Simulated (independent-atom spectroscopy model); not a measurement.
Calculated core-loss signals from Born partial cross sections, each subshell integrated from its own tabulated edge; fine structure, white lines and giant resonances are missing. Listed are K, p, d and f edges from 35 to 3200 eV; where a pair is split by more than 0.35 of the window only the lower edge is given, and overlap of windows is ignored. Conditions: 100 keV beam, collection semi-angle 50 mrad, window 100 eV.

**Question.** Every element of the compound shows at least one peak. Which elements are present, and in what ratio?

```
edge (eV)  relative intensity
      196               100.0
      359                17.8
      532                34.2
     1071                 3.8
     1589                 5.2
     2024                 1.0
```

In this model the signal per atom, relative to the largest, is 1.00 for the peak at 196, 0.171 for the peak at 532, 0.0379 for the peak at 1071.

**Answer.** NaLuO₂. Assignments: 196 Lu N4,5, 359 Lu N3, 532 O K, 1071 Na K, 1589 Lu M5, 2024 Lu M3. Intensity over signal per atom gives Lu 100.0/1.00 ≈ 100, O 34.2/0.171 ≈ 200, Na 3.8/0.0379 ≈ 100, in the ratio 1 : 2 : 1.
